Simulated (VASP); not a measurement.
TaF3:

```
Ta F
1.0
     3.90120    0.00000    0.00000
     0.00000    3.90120    0.00000
     0.00000    0.00000    3.90120
Ta F
1 3
Cartesian
  0.0000 0.0000 0.0000
  0.0000 0.0000 1.9506
  0.0000 1.9506 0.0000
  1.9506 0.0000 0.0000
```

* Program: VASP 6.6.1
* Task: relaxation of cell and atoms
* Functional: PBEsol
* Potentials or basis: VASP PAW PBE potentials, release 64 (Ta_pv, F)
* Cutoff: 600 eV
* k mesh: 5 × 5 × 5
* Occupations: fermi-dirac, width 0.05 eV
* Spin: no spin polarisation

At the start: pressure 20.9 GPa; volume 14.84 Å³/atom.

**Question.** Where does the relaxation end?

**Answer.** Over 4 steps the energy falls by 120.7 meV/atom and the volume is 16.94 Å³/atom (+14.1 %); space group Pm-3m (No. 221, to 0.05 Å).

The path:
```
step  energy change (eV)  largest force (eV/Å)  pressure (GPa)  volume (Å³)
   1              0.0000                0.0000           20.93        59.37
   2             -0.0704                0.0000          -11.83        77.64
   3             -0.4825                0.0000           -0.31        67.93
   4             -0.4827                0.0000           -0.02        67.75
```

Final structure:
```
Ta F
1.0
     4.07659    0.00000    0.00000
     0.00000    4.07659    0.00000
     0.00000    0.00000    4.07659
Ta F
1 3
Direct
  0.00000 0.00000 0.00000
  0.00000 0.00000 0.50000
  0.00000 0.50000 0.00000
  0.50000 0.00000 0.00000
```

Caveat: the PAW data sets were made with another functional, which shifts forces and pressure a little.

The PBEsol cell relaxation behind this (4 atoms in its input) took 30 s (wall time) on one MPI rank of Intel Xeon Platinum 8488C (Sapphire Rapids). The command was `mpirun -np 1 vasp_std > vasp.out`. The host was shared with other jobs.
